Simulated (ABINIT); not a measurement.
# TaSe2 (P-3m1) in ABINIT: single point with PBEsol

Aim: the single point of TaSe2 with PBEsol.

All numbers are computed with ABINIT 10.8.3 (patched build); they aren't measurements. Logs are shortened: lines on timing, memory, paths and dates and some standing lists are left out, and cuts for length are marked. The log counts tension as positive stress, the text compression.

### 1 The crystal as given

It takes space group P-3m1 (No. 164, trigonal). Conventional cell: a = 3.510 Å, b = 3.510 Å, c = 6.600 Å, α = 90.00°, β = 90.00°, γ = 120.00°. Ta (site symmetry -3m) has 6 Se at 2.60 Å as nearest neighbours. Se (site symmetry 3m) has 3 Ta at 2.60 Å as nearest neighbours.

The cell is a database's computed one.

### 2 Single point, PBEsol

File run.abi:

```
# Pseudopotentials
pp_dirpath "./"
pseudos "Ta.GGA_PBE-JTH.xml, Se.GGA_PBE-JTH.xml"

# Structure
acell 6.6326508515 6.6326508516 12.4714343589
rprim
     1.0000000000     0.0000000000     0.0000000000
    -0.5000000000     0.8660254038     0.0000000000
     0.0000000000     0.0000000000     1.0000000000
ntypat 2
znucl 73 34
natom 3
typat 1 2 2
xred
     0.0000000000     0.0000000000     0.0000000000
     0.3333333333     0.6666666667     0.2466072700
     0.6666666667     0.3333333333     0.7533927300

# Plane-wave basis
ecut 19.0
pawecutdg 38.0

# k points
kptopt 1
ngkpt 4 4 2
nshiftk 1
shiftk 0.0 0.0 0.0

# Exchange and correlation
ixc -116133

# Bands and occupations
nband 17
occopt 3
tsmear 0.00183747

# SCF cycle
nstep 100
tolvrs 1.0e-9

# Output
iomode 3
prtwf 0
prteig 0
prtebands 0
enunit 1
prtden 1
prtvha 1
prtvclmb 1
prtpot 1
```

Potentials or basis: JTH PAW PBE v2.0.

Run with:

```
abinit run.abi > log 2>&1
```

run.abo:

```text
.Version 10.8.3 of ABINIT
 Symmetries : space group P-3 m 1 (#164); Bravais hP (primitive hexag.)
================================================================================
 Values of the parameters that define the memory need of the present run
     intxc =       0    ionmov =       0      iscf =      17    lmnmax =      18
     lnmax =       6     mgfft =      50  mpssoang =       3    mqgrid =    3461
     natom =       3  nloc_mem =       2    nspden =       1   nspinor =       1
    nsppol =       1      nsym =      12    n1xccc =       1    ntypat =       2
    occopt =       3   xclevel =       2
       mpw =        1892          nfft =       45000          nkpt =           8
 PAW method is used; the additional fine FFT grid is defined by:
   mgfftf=        72    nfftf =    115200
================================================================================
================================================================================

--------------------------------------------------------------------------------
------------- Echo of variables that govern the present computation ------------
--------------------------------------------------------------------------------
 -outvars: echo values of preprocessed input variables --------
            acell      6.6326508515E+00  6.6326508516E+00  1.2471434359E+01 Bohr
              amu      1.80947900E+02  7.89600000E+01
             ecut      1.90000000E+01 Hartree
           enunit           1
              ixc     -116133
         kptrlatt        4    0    0      0    4    0      0    0    2
          kptrlen      2.49428687E+01
            natom           3
            nband          17
            ngfft          30      30      50
          ngfftdg          40      40      72
             nkpt           8
            nstep         100
             nsym          12
           ntypat           2
           occopt           3
        pawecutdg      3.80000000E+01 Hartree
         pawxcdev           0
        prtebands           0
           prteig           0
           prtpot           1
         prtvclmb           1
           prtvha           1
            prtwf           0
            rprim      1.0000000000E+00  0.0000000000E+00  0.0000000000E+00
                      -5.0000000000E-01  8.6602540380E-01  0.0000000000E+00
                       0.0000000000E+00  0.0000000000E+00  1.0000000000E+00
          spgroup         164
           tolvrs      1.00000000E-09
           tsmear      1.83747000E-03 Hartree
            typat      1  2  2
           useylm           1
           xangst      0.0000000000E+00  0.0000000000E+00  0.0000000000E+00
                      -1.7639698426E-11  2.0264115007E+00  1.6275090544E+00
                       1.7549238380E+00  1.0132057503E+00  4.9720897911E+00
            xcart      0.0000000000E+00  0.0000000000E+00  0.0000000000E+00
                      -3.3334198969E-11  3.8293627547E+00  3.0755463802E+00
                       3.3163254257E+00  1.9146813773E+00  9.3958879787E+00
             xred      0.0000000000E+00  0.0000000000E+00  0.0000000000E+00
                       3.3333333333E-01  6.6666666667E-01  2.4660727000E-01
                       6.6666666667E-01  3.3333333333E-01  7.5339273000E-01
            znucl       73.00000   34.00000

================================================================================

 chkinp: Checking input parameters for consistency.

================================================================================
== DATASET  1 ==================================================================

--- !DatasetInfo
iteration_state: {dtset: 1, }
dimensions: {natom: 3, nkpt: 8, mband: 17, nsppol: 1, nspinor: 1, nspden: 1, mpw: 1892, }
cutoff_energies: {ecut:  19.0, pawecutdg:  38.0, }
electrons: {nelect:   2.50000000E+01, charge:   0.00000000E+00, occopt:   3.00000000E+00, tsmear:   1.83747000E-03, }
meta: {optdriver: 0, ionmov: 0, optcell: 0, iscf: 17, paral_kgb: 0, }
...

 Real(R)+Recip(G) space primitive vectors, cartesian coordinates (Bohr,Bohr^-1):
 R(1)=  6.6326509  0.0000000  0.0000000  G(1)=  0.1507693  0.0870467  0.0000000
 R(2)= -3.3163254  5.7440441  0.0000000  G(2)=  0.0000000  0.1740934  0.0000000
 R(3)=  0.0000000  0.0000000 12.4714344  G(3)=  0.0000000  0.0000000  0.0801832
 Unit cell volume ucvol=  4.7513969E+02 bohr^3
 Angles (23,13,12)=  9.00000000E+01  9.00000000E+01  1.20000000E+02 degrees

 Coarse grid specifications (used for wave-functions):

 getcut: wavevector=  0.0000  0.0000  0.0000  ngfft=  30  30  50
         ecut(hartree)=     19.000   => boxcut(ratio)=   2.04320

 Fine grid specifications (used for densities):

 getcut: wavevector=  0.0000  0.0000  0.0000  ngfft=  40  40  72
         ecut(hartree)=     38.000   => boxcut(ratio)=   2.08046

--- Pseudopotential description ------------------------------------------------
- pspini: atom type   1  psp file is ./Ta.GGA_PBE-JTH.xml
 Pseudopotential format is: paw10
 basis_size (lnmax)=  6 (lmn_size= 18), orbitals=   0   0   1   1   2   2
[... 58 lines left out ...]
lattice_volume:   4.7513969E+02
convergence: {deltae: -2.643E-12, res2:  6.004E-11, residm:  1.932E-04, diffor: null, }
etotal    :  -7.82825304E+01
entropy   :   0.00000000E+00
fermie    :   2.72595837E-02
cartesian_stress_tensor: # hartree/bohr^3
- [  1.29051729E-04,   1.35398614E-13,   0.00000000E+00, ]
- [  1.35398614E-13,   1.29051728E-04,   0.00000000E+00, ]
- [  0.00000000E+00,   0.00000000E+00,   5.59919927E-06, ]
pressure_GPa:  -2.5861E+00
xred      :
- [  0.0000E+00,   0.0000E+00,   0.0000E+00, Ta]
- [  3.3333E-01,   6.6667E-01,   2.4661E-01, Se]
- [  6.6667E-01,   3.3333E-01,   7.5339E-01, Se]
cartesian_forces: # hartree/bohr
- [ -5.41290912E-29,  -5.31274572E-28,  -0.00000000E+00, ]
- [ -5.41290912E-29,  -3.43765899E-28,   6.15593026E-04, ]
- [  1.08258182E-28,   8.75040471E-28,  -6.15593026E-04, ]
force_length_stats: {min:   5.34024933E-28, max:   6.15593026E-04, mean:   4.10395351E-04, }
...

 Integrated electronic density in atomic spheres:
 ------------------------------------------------
 Atom  Sphere_radius  Integrated_density
    1        2.41973         10.48488168
    2        2.21132          3.98796905
    3        2.21132          3.98796905

================================================================================

 ----iterations are completed or convergence reached----

 Mean square residual over all n,k,spin=   32.207E-07; max=  19.317E-05
 reduced coordinates (array xred) for    3 atoms
       0.000000000000      0.000000000000      0.000000000000
       0.333333333333      0.666666666667      0.246607270000
       0.666666666667      0.333333333333      0.753392730000
 rms dE/dt=  3.6191E-03; max dE/dt=  7.6773E-03; dE/dt below (all hartree)
    1       0.000000000000      0.000000000000      0.000000000000
    2       0.000000000000     -0.000000000000     -0.007677328017
    3      -0.000000000000     -0.000000000000      0.007677328017

 cartesian coordinates (angstrom) at end:
    1      0.00000000000000     0.00000000000000     0.00000000000000
    2     -0.00000000001764     2.02641150068311     1.62750905439015
    3      1.75492383804571     1.01320575034156     4.97208979113516

 cartesian forces (hartree/bohr) at end:
    1     -0.00000000000000    -0.00000000000000    -0.00000000000000
    2     -0.00000000000000    -0.00000000000000     0.00061559302615
    3      0.00000000000000     0.00000000000000    -0.00061559302615
 frms,max,avg= 2.9019334E-04 6.1559303E-04   0.000E+00  0.000E+00  0.000E+00 h/b

 cartesian forces (eV/Angstrom) at end:
    1     -0.00000000000000    -0.00000000000000    -0.00000000000000
    2     -0.00000000000000    -0.00000000000000     0.03165506614993
    3      0.00000000000000     0.00000000000000    -0.03165506614993
 frms,max,avg= 1.4922341E-02 3.1655066E-02   0.000E+00  0.000E+00  0.000E+00 e/A
 length scales=  6.632650851500  6.632650851600 12.471434358900 bohr
              =  3.509847676109  3.509847676162  6.599598845525 angstroms
 Fermi (or HOMO) energy (eV) =   0.74177   Average Vxc (eV)= -10.29719
 Eigenvalues (   eV  ) for nkpt=   8  k points:
 kpt#   1, nband= 17, wtk=  0.03125, kpt=  0.0000  0.0000  0.0000 (reduced coord)
 -67.92505  -34.34809  -34.34809  -34.30726  -13.75621  -12.39265   -5.46649   -2.31155
  -2.31155   -0.40305    0.79067    0.79067    0.85481    1.06873    1.06873    4.79954
   4.97613
 prteigrs : prtvol=0 or 1, do not print more k-points.

--- !EnergyTerms
iteration_state     : {dtset: 1, }
comment             : Components of total free energy in Hartree
kinetic             :  1.27476787139696E+01
hartree             :  2.33178449855491E+01
xc                  : -2.06051976841848E+01
Ewald energy        : -4.98299288192218E+01
psp_core            :  7.32933952008648E+00
local_psp           : -4.16198515136638E+01
PAW spherical_terms : -9.62206400393988E+00
internal            : -7.82821788014052E+01
'-kT*entropy'       : -3.53919872567400E-04
total_energy        : -7.82825327212778E+01
total_energy_eV     : -2.13017623419234E+03
...

--- !EnergyTermsDC
iteration_state     : {dtset: 1, }
comment             : '"Double-counting" decomposition of free energy'
band_energy         : -1.55698166204103E+01
Ewald energy        : -4.98299288192218E+01
psp_core            :  7.32933952008648E+00
xc_dc               : -3.26968966989666E+01
PAW spherical_terms :  1.24851260888951E+01
internal            : -7.82821765296172E+01
'-kT*entropy'       : -3.53919872567400E-04
total_energy_dc     : -7.82825304494898E+01
total_energy_dc_eV  : -2.13017617237384E+03
...

--- !EnergyTermsWithPAWCore
iteration_state     : {dtset: 1, }
comment             : 'Components of total free energy, including PAW core contributions'
Total energy        : -2.04573137971871E+04
Total energy DC     : -2.04573137949153E+04
Total energy (eV)   : -5.56671867290494E+05
Total energy DC (eV): -5.56671867228675E+05
...

 Cartesian components of stress tensor (hartree/bohr^3)
  sigma(1 1)=  1.29051729E-04  sigma(3 2)=  0.00000000E+00
  sigma(2 2)=  1.29051728E-04  sigma(3 1)=  0.00000000E+00
  sigma(3 3)=  5.59919927E-06  sigma(2 1)=  1.35398614E-13

-Cartesian components of stress tensor (GPa)         [Pressure= -2.5861E+00 GPa]
- sigma(1 1)=  3.79683297E+00  sigma(3 2)=  0.00000000E+00
- sigma(2 2)=  3.79683293E+00  sigma(3 1)=  0.00000000E+00
- sigma(3 3)=  1.64734130E-01  sigma(2 1)=  3.98356475E-09

== END DATASET(S) ==============================================================
================================================================================

 -outvars: echo values of variables after computation  --------
            acell      6.6326508515E+00  6.6326508516E+00  1.2471434359E+01 Bohr
           etotal     -7.8282530449E+01
            fcart     -5.4129091237E-29 -5.3127457173E-28 -0.0000000000E+00
                      -5.4129091237E-29 -3.4376589936E-28  6.1559302615E-04
                       1.0825818247E-28  8.7504047109E-28 -6.1559302615E-04
            rprim      1.0000000000E+00  0.0000000000E+00  0.0000000000E+00
                      -5.0000000000E-01  8.6602540380E-01  0.0000000000E+00
                       0.0000000000E+00  0.0000000000E+00  1.0000000000E+00
           strten      1.2905172944E-04  1.2905172841E-04  5.5991992708E-06
                       0.0000000000E+00  0.0000000000E+00  1.3539861366E-13
           xangst      0.0000000000E+00  0.0000000000E+00  0.0000000000E+00
                      -1.7639698426E-11  2.0264115007E+00  1.6275090544E+00
                       1.7549238380E+00  1.0132057503E+00  4.9720897911E+00
             xred      0.0000000000E+00  0.0000000000E+00  0.0000000000E+00
                       3.3333333333E-01  6.6666666667E-01  2.4660727000E-01
                       6.6666666667E-01  3.3333333333E-01  7.5339273000E-01
 Calculation completed.
```

Run time: 24 s. Hardware: 1 thread of Intel Xeon at 2.70GHz, shared host; peak memory 0.13 GiB.

What came out:

```
Free energy                                           : -2130.1762 eV
Pressure                                              : -2.6 GPa
Largest force                                         : 0.032 eV/Å
Band gap on the k mesh                                : none (metal or under the smearing width)
Valence electrons inside the program's atomic spheres : Ta 10.48; Se 3.99
```

Forces in eV/Å, atoms in the order of the input:
```
Ta   0.000  0.000  0.000
Se   0.000  0.000  0.032
Se   0.000  0.000 -0.032
```

Stress tensor (GPa, compression positive):
```
-3.80  0.00  0.00
 0.00 -3.80  0.00
 0.00  0.00 -0.16
```

Caveat: the k mesh is coarse (spacing up to 0.52 Å⁻¹), so the values aren't converged; the PAW data sets were made with another functional, which shifts forces and pressure a little; this functional lacks dispersion, which binds the layers, so the pressure and a relaxed spacing across them are unreliable. Spin-orbit coupling is left out, which matters for the levels of Ta.
